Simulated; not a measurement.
## AgI: strain energy, fitted

AgI, F-43m, a = 6.628 Å. The compound has several low-lying forms, and this is one of them. The program: PBE, PAW, 420 eV, Γ-centred 6×6×4 mesh on 4 atoms, Gaussian smearing 0.02 eV; no spin polarisation. Series: uniaxial strain along c, with a, b and atoms relaxed; x is the strain in per cent. The axes a, b, c are those of the computed cell (4.685, 4.685, 6.634 Å), along [1 1 0], [-1 1 0], [0 0 1] of the cell named above. y is the free energy over the unstrained cell, V0 = 36.400 Å³/atom.

```tsv
x (%)	y (meV/atom)
-6.0	?
-4.0	1.60
-2.0	0.38
0.0	0.00
2.0	0.50
4.0	1.95
6.0	4.38
```

**Question.** Fit y = c2 x² + c3 x³ to the other rows, turn c2 into a modulus, and predict the missing energy.

**Answer.** Least squares on the rows shown. y = 0.1093 x² + 0.002177 x³. In eV per unit strain² c2 is 1.093; this is Young's modulus along the axis (E = ½ Y V0 ε²): 2 × 1.093 × 160.2 / (36.400) = 9.6 GPa. The unstrained cell keeps some stress along the strain, worth a slope of 0.02 meV/atom per %, which the form leaves out. With a term in x⁴ added, the coefficient of x² becomes 0.1149, 5 % more, which shows how far this figure hangs on the form. At x = -6.0 the fit asked for gives 3.46 meV/atom. The run gave 3.58 meV/atom, so the fit is 0.12 meV/atom too low, a small miss on the scale of the series.

Cost: 13 of the runs behind this (inputs of 4 atoms) took 8.8 to 50 s of wall time each (median 37 s), on one thread (processor not recorded). Among them: PBE single point, 8.8 s; PBE cell relaxation (5 runs), 46 to 50 s each. Each time covers all that its run computed. The program was a development build.
